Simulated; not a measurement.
## Equilibrium volume of HfOs by functional

```cif
data_structure
_symmetry_space_group_name_H-M 'Pm-3m'
_symmetry_Int_Tables_number 221
_cell_length_a 3.2390
_cell_length_b 3.2390
_cell_length_c 3.2390
_cell_angle_alpha 90.000
_cell_angle_beta 90.000
_cell_angle_gamma 90.000
_cell_volume 33.98
loop_
_atom_site_label
_atom_site_type_symbol
_atom_site_symmetry_multiplicity
_atom_site_Wyckoff_symbol
_atom_site_fract_x
_atom_site_fract_y
_atom_site_fract_z
_atom_site_occupancy
Hf1 Hf 1 a 0.00000 0.00000 0.00000 1
Os1 Os 1 b 0.50000 0.50000 0.50000 1
```

The runs use the primitive cell with vectors (3.239, 0.000, 0.000), (0.000, 3.239, 0.000), (0.000, 0.000, 3.239) Å, to which the k mesh refers.

The cell is COD entry 1523505, as deposited and not checked against the literature; nothing was relaxed.

No spin–orbit coupling, which matters for the heavy atoms here.

All-electron LAPW, scalar-relativistic.

Settings: a Γ-centred 13×13×13 k mesh, Fermi–Dirac smearing of 0.08 eV, basis error target 0.5 meV/atom, no spin polarisation.

With PBE, a Birch–Murnaghan fit over five volumes gives V0 = 17.34 Å³/atom, B0 = 220.9 GPa and B0′ = 4.23. At the listed cell (16.99 Å³/atom) the functionals give these pressures:

```
functional  P (GPa)
       PBE     4.65
       LDA    -8.42
    PBEsol    -3.17
    r²SCAN     1.19
```

Taking the stiffness at this cell, B = B0 + B0′P = 240.6 GPa, to hold for all functionals, estimate each one's zero-pressure volume for this shape.

Murnaghan's form from the cell, V0 = V (1 − B0′P/B)^(−1/B0′), gives LDA 16.44, PBEsol 16.77, r²SCAN 17.08 Å³/atom, against 17.34 for PBE; in length, LDA -1.7 %, PBEsol -1.1 %, r²SCAN -0.5 % from PBE. Each functional's own stiffness differs, by 20 to 30 % at times, and the shifts of volume are uncertain by as much.

A second LDA run at V/V(cell) = 1.04 gives -16.17 GPa. Use both LDA points to improve its estimate.

The mean modulus over that step is −ΔP/Δln V = 197 GPa. A Murnaghan curve with the same B0′ through both points has B0 = 250 GPa and V0 = 16.38 Å³/atom, which replaces the first estimate of 16.44.

Time and hardware: 9 timed runs behind this (inputs of 2 atoms) took 36 s to 9.3 min of wall time each (median 50 s), on one thread (processor not recorded). The program was a development build.
